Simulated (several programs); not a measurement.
# VInO₄ (P2/c) from semi-empirical methods to plane-wave DFT

VInO₄ (P2/c) from a database structure, relaxed with r2SCAN in the unnamed code, was computed with several methods. The symmetry is P2/c (No. 13, monoclinic); conventional cell a = 4.737 Å, b = 5.631 Å, c = 4.942 Å, β = 92.1°, 10.98 Å³ an atom. Around V lie 6 O at 1.73–2.10 Å; around In lie 6 O at 2.08–2.30 Å; around O lie 2 V at 1.85–2.10 Å and 1 In at 2.08 Å; around O lie 1 V at 1.73 Å and 2 In at 2.15–2.30 Å. (Simulation; spin polarisation is off.)

```yaml
crystal:
  lattice:
    - [4.73738, 0.00000, 0.01944]
    - [0.00000, 5.63130, 0.00000]
    - [-0.20556, 0.00000, 4.93753]
  atoms:
    - { symbol: V, position: [0.00000, 0.81905, 0.25000] }
    - { symbol: V, position: [0.00000, 0.18095, 0.75000] }
    - { symbol: In, position: [0.50000, 0.29946, 0.25000] }
    - { symbol: In, position: [0.50000, 0.70054, 0.75000] }
    - { symbol: O, position: [0.21034, 0.09675, 0.45598] }
    - { symbol: O, position: [0.78966, 0.09675, 0.04402] }
    - { symbol: O, position: [0.78966, 0.90325, 0.54402] }
    - { symbol: O, position: [0.21034, 0.90325, 0.95598] }
    - { symbol: O, position: [0.24850, 0.62353, 0.38900] }
    - { symbol: O, position: [0.75150, 0.62353, 0.11100] }
    - { symbol: O, position: [0.75150, 0.37647, 0.61100] }
    - { symbol: O, position: [0.24850, 0.37647, 0.88900] }
```

Gaps and times are for a single point on this cell; volume and bulk modulus come from each method's own relaxation or energy curve at fixed shape, which is too stiff where a cell has free coordinates or axes. Times are rough, from shared hosts (Arm Neoverse N1; Intel Xeon 6975P-C), and each method has its own mesh and cell size. A double dagger marks a value from a curve with shape and coordinates held. PM6 (MOPAC), PM7 (MOPAC), GFN2-xTB (tblite) treat a cluster of cells at its zone centre, which samples few k points: where these miss a band edge, the gap comes out too large for that reason alone. Gaps from k meshes are read at a limited set of points (mesh, symmetry points, PBE's band edges), so each method's own least gap may be somewhat smaller. xTB and the PM methods were fitted mostly to molecules, and can miss a solid's gap by electronvolts. Minimal bases can be far off for gaps. Times of the plane-wave ladder aren't listed, since it ran on unlike processors and cards. d marks a direct gap, i an indirect one (no mark: not told apart), a dash a value that wasn't computed or didn't pass its checks.

```json
{"method": "PBEsol", "kind": "semilocal", "gap (eV)": "–", "own volume (Å³/atom)": "10.95", "bulk modulus (GPa)": "–", "atoms computed": "12", "processor time": "–"}
{"method": "light PBE (260 eV and a coarse mesh)", "kind": "light plane-wave", "gap (eV)": "1.60 d", "own volume (Å³/atom)": "–", "bulk modulus (GPa)": "–", "atoms computed": "12", "processor time": "6.4 s"}
{"method": "LDA", "kind": "semilocal", "gap (eV)": "1.61 d", "own volume (Å³/atom)": "10.62", "bulk modulus (GPa)": "–", "atoms computed": "12", "processor time": "–"}
{"method": "PM6 (MOPAC)", "kind": "semi-empirical", "gap (eV)": "9.26", "own volume (Å³/atom)": "–", "bulk modulus (GPa)": "–", "atoms computed": "cluster", "processor time": "–"}
{"method": "PM7 (MOPAC)", "kind": "semi-empirical", "gap (eV)": "9.82", "own volume (Å³/atom)": "11.45‡", "bulk modulus (GPa)": "251‡", "atoms computed": "cluster", "processor time": "–"}
{"method": "GFN2-xTB (tblite)", "kind": "tight binding", "gap (eV)": "1.16", "own volume (Å³/atom)": "–", "bulk modulus (GPa)": "–", "atoms computed": "cluster", "processor time": "–"}
{"method": "PBE", "kind": "semilocal", "gap (eV)": "1.68 d", "own volume (Å³/atom)": "11.38", "bulk modulus (GPa)": "197‡", "atoms computed": "12", "processor time": "–"}
{"method": "PBE/SZV (CP2K)", "kind": "small basis", "gap (eV)": "1.09 d", "own volume (Å³/atom)": "11.85‡", "bulk modulus (GPa)": "184‡", "atoms computed": "12", "processor time": "–"}
{"method": "PBE+SOC", "kind": "semilocal", "gap (eV)": "1.68 d", "own volume (Å³/atom)": "–", "bulk modulus (GPa)": "–", "atoms computed": "12", "processor time": "–"}
{"method": "r2SCAN", "kind": "semilocal", "gap (eV)": "1.98 d", "own volume (Å³/atom)": "10.98", "bulk modulus (GPa)": "226‡", "atoms computed": "12", "processor time": "–"}
{"method": "PBE/DZVP (CP2K)", "kind": "small basis", "gap (eV)": "1.66 d", "own volume (Å³/atom)": "11.42‡", "bulk modulus (GPa)": "199‡", "atoms computed": "12", "processor time": "–"}
{"method": "PBE0", "kind": "hybrid", "gap (eV)": "3.78 d", "own volume (Å³/atom)": "–", "bulk modulus (GPa)": "–", "atoms computed": "12", "processor time": "–"}
{"method": "HSE06", "kind": "hybrid", "gap (eV)": "3.04 d", "own volume (Å³/atom)": "–", "bulk modulus (GPa)": "–", "atoms computed": "12", "processor time": "–"}
{"method": "DDH-PBE0", "kind": "hybrid", "gap (eV)": "2.88 d", "own volume (Å³/atom)": "–", "bulk modulus (GPa)": "–", "atoms computed": "12", "processor time": "–"}
{"method": "r2SCANh", "kind": "hybrid", "gap (eV)": "2.77 d", "own volume (Å³/atom)": "–", "bulk modulus (GPa)": "–", "atoms computed": "12", "processor time": "–"}
```

Against HSE06 (3.04 eV) and with closed or daggered gaps left aside, the nearest gap at the points sampled is that of DDH-PBE0 (-0.16 eV) and the farthest that of PM7 (MOPAC) (+6.78 eV). HSE06 is only a yardstick of convenience, and nearness to it can be luck.

Volumes against r2SCAN's: PBEsol -0.3 %, LDA -3.2 %, PBE +3.7 %.

Runs without a result: GFN1-xTB (tblite) (single point), GLLB-SC (GPAW) (single point, out of time).

Only the rows marked +SOC include spin-orbit coupling.
